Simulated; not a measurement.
# SnPd3: frozen-core PAW against all-electron methods

```xyz
4
Lattice="4.0067 0.0000 0.0000 0.0000 4.0067 0.0000 0.0000 0.0000 3.9670" Properties=species:S:1:pos:R:3 pbc="T T T"
Sn    0.0000    0.0000    0.0000
Pd    2.0033    2.0033    0.0000
Pd    0.0000    2.0033    1.9835
Pd    2.0033    0.0000    1.9835
```

Atoms are numbered in the order listed.

The cell is COD entry 9004160, as deposited and not checked against the literature; nothing was relaxed. The listed cell was then made from it by scaling, straining or moving an atom.

Spin polarisation is left out, and whether a magnetic state lies lower isn't shown here.

No spin–orbit coupling, which matters for the heavy atoms here.

Methods: DFT, PBEsol, PAW with the program's default frozen-core files, scalar-relativistic; DFT, PBEsol, all-electron PAW with datasets made for the crystal, scalar-relativistic; DFT, PBEsol, all-electron LAPW, scalar-relativistic.

For PAW: a Γ-centred 8×8×8 k mesh, Fermi–Dirac smearing of 0.05 eV, cutoff 420 eV, no spin polarisation; the PAW files were made with PBE, and the program remakes their frozen cores for this functional. The crystal-made all-electron datasets (AE datasets) take a cutoff of 260 eV at this cell. LAPW targets a basis error of 1 meV/atom. The runs share mesh, smearing and spin set-up. Plane-wave (PAW) pressures include the program's estimate of the Pulay term.

Stress and pressure are positive in compression.

The change that made this cell: equal xx and yy strain of +1 %.

Spin–orbit coupling is left out, which moves gradients at and beside heavy atoms by some per cent and at worst by a factor of two.

In a metal, gradients converge slowly with the k mesh: the values move by tens of per cent from one mesh to another, at times in sign, so only the comparison on one mesh counts.

| quantity | PAW | AE datasets | LAPW |
| --- | --- | --- | --- |
| pressure (GPa) | -2.48 | -2.52 | -2.52 |
| stress xx (GPa) | -2.79 | -2.83 | -2.83 |
| stress zz (GPa) | -1.86 | -1.90 | -1.90 |
| largest principal field gradient Vzz at Pd2 (10²¹ V/m²) | -8.10 | -8.11 | – |
| largest principal field gradient Vzz at Pd3 (10²¹ V/m²) | -8.07 | -8.08 | – |

Cost: 3 timed runs behind this (inputs of 4 atoms) needed 19 s to 2.8 min of wall time each, on one thread of Arm Neoverse V1. Launch command: `dft run input.yaml --threads 1 --pin off --max-ram 4096MiB --backend cpu --events-out ev --progress --plain --runs-dir out`. The hosts were shared with other jobs. The program was a development build.
